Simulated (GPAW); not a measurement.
Wanted: an ASE script for a GPAW 26.7.0 run.

- Task: relaxation of cell and atoms
- Functional: BLYP
- Dispersion: D4
- Potentials or basis: PAW data sets generated in the run's folder for this functional
- Cutoff: 800 eV
- Basis: pw
- k mesh: 10 × 10 × 8
- Occupations: fermi-dirac, width 0.05 eV
- Spin: no spin polarisation
- Eigensolver: davidson
- Maxiter: 150
- Optimizer: BFGS
- Fmax: 0.01 eV/Å
- Max steps: 60
- Convergence: density=1e-05 forces=0.0001

The structure of NbB2 lies in NbB2.xyz:

```xyz
3
Lattice="3.0860000000 0.0000000000 0.0000000000 -1.5430000000 2.6725543961 0.0000000000 0.0000000000 0.0000000000 3.3060000000" Properties=species:S:1:pos:R:3 pbc="T T T"
Nb     0.0000000000      0.0000000000      0.0000000000
B      1.5430000002      0.8908514653      1.6530000000
B     -0.0000000002      1.7817029308      1.6530000000
```

The input as run:

run.py

```python
from ase.calculators.mixing import SumCalculator
from ase.filters import FrechetCellFilter
from ase.io import read, write
from ase.optimize import BFGS
from dftd4.ase import DFTD4
from gpaw import GPAW, PW, setup_paths

setup_paths.insert(0, '.')

atoms = read('NbB2.xyz')

calc = GPAW(mode=PW(800),
            xc='BLYP',
            kpts={'size': (10, 10, 8), 'gamma': True},
            occupations={'name': 'fermi-dirac', 'width': 0.05},
            nbands=21,
            convergence={'density': 1e-05, 'forces': 0.0001},
            eigensolver='davidson',
            maxiter=150,
            txt='gpaw.txt')
atoms.calc = SumCalculator([calc, DFTD4(method='blyp')])
opt = BFGS(FrechetCellFilter(atoms), trajectory='relax.traj', logfile='-')
done = opt.run(fmax=0.01, steps=60)
calc.write('gs.gpw')
write('result.traj', atoms)
print('Converged:', done)
print('Cell:', atoms.cell.cellpar().round(4))
print('Volume:', round(atoms.get_volume(), 4))
print(atoms.get_scaled_positions().round(5))
```

Potentials or basis: PAW data sets generated in the run's folder for this functional, pw.

Run with:

```bash
$ gpaw-setup -f BLYP B Nb
$ OMP_NUM_THREADS=1 python run.py
```

Results of the run:

```json
{
  "Relaxed volume": "9.04 Å³/atom",
  "Relaxed cell": "a = 3.077 Å, b = 3.077 Å, c = 3.306 Å, α = 90.00°, β = 90.00°, γ = 120.00°",
  "Space group after relaxing (to 0.05 Å)": "P6/mmm (No. 191)",
  "Energy gained by relaxing": "0.2 meV/atom",
  "Ionic steps": "5",
  "Pressure after relaxing": "0.0 GPa",
  "Band gap on the k mesh": "none (metal or under the smearing width)",
  "Dispersion energy per atom": "-0.743 eV"
}
```

Caveat: the real-space grid changes only in steps as the cell moves; pairwise dispersion overbinds metals, which lowers pressure and volume.

Wall time 5.3 min on 1 thread of Arm Neoverse V1, with other jobs on the host, peak memory 0.36 GiB.
